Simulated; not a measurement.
The system is Cs2ReF6.

```xyz
9
Lattice="6.2812 0.0000 0.0000 -3.1406 5.4397 0.0000 0.0000 0.0000 4.9487" Properties=species:S:1:pos:R:3 pbc="T T T"
Re    0.0000    0.0000    2.4744
Cs    3.1406    1.8132    0.9955
Cs    0.0000    3.6264    3.9532
F     1.7036    4.6100    1.3983
F     1.4370    0.8297    3.5505
F     0.0000    1.6593    1.3983
F     3.1406    3.7804    3.5505
F    -1.7036    4.6100    1.3983
F     4.8442    0.8297    3.5505
```

The cell comes from a database or a generator and needn't be the stable form of this composition.

```yaml
Program: an electronic-structure code
Task: single point
Functional: PBE
Potentials_or_basis: built-in PAW
Cutoff: "420 eV (not typed: the program's choice for these potentials)"
k_mesh: 5 × 5 × 6
Occupations: fermi-dirac, width 0.05 eV
Spin: no spin polarisation
```

On this cell: pressure 1.5 GPa; largest force 0.083 eV/Å; band gap on the k mesh none (metal or under the smearing width).

The same run follows on a disturbed copy (atoms moved at random, drawn with an rms of 0.05 Å):

```
Re Cs F
1.0
     6.28119    0.00000    0.00000
    -3.14060    5.43967    0.00000
     0.00000    0.00000    4.94873
Re Cs F
1 2 6
Direct
  0.00367 0.00267 0.51543
  0.66796 0.33027 0.19889
  0.33765 0.66642 0.80284
  0.69509 0.85459 0.29201
  0.30876 0.15129 0.71663
  0.14901 0.30985 0.28196
  0.83696 0.68656 0.71348
  0.14456 0.84747 0.29734
  0.85177 0.16254 0.71846
```

**Question.** What does the disturbed cell give?

**Answer.** The energy (extrapolated to zero smearing) moves by +10.5 meV/atom; pressure 1.8 GPa; largest force 1.940 eV/Å; band gap on the k mesh none (metal or under the smearing width).

Forces in eV/Å, atoms in the order of the input:
```
Re  -1.456  0.136 -1.275
Cs  -0.030  0.061  0.081
Cs  -0.025  0.005 -0.012
F    0.365  0.136  0.274
F    0.347  0.224  0.393
F    0.199 -0.483  0.515
F    0.120  0.166  0.186
F    0.393 -0.184 -0.297
F    0.087 -0.061  0.136
```

Stress tensor (GPa, compression positive):
```
 2.21 -0.10 -0.44
-0.10  1.17  0.91
-0.44  0.91  1.95
```

Caveats: an odd number of electrons without spin polarisation forces a metal; a magnetic or distorted state may lie lower.

Of two timed runs behind this (PBE single point; inputs of 9 atoms), the shorter needed 2.9 s of wall time and the longer 18 s, on 4 threads of Arm Neoverse V2. Launch command: `dft run input.yaml --threads 4 --pin off --max-ram 11264MiB --backend cpu --events-out ev --progress --plain --runs-dir out`. The hosts were shared, so the times are rough. The program was a development build.
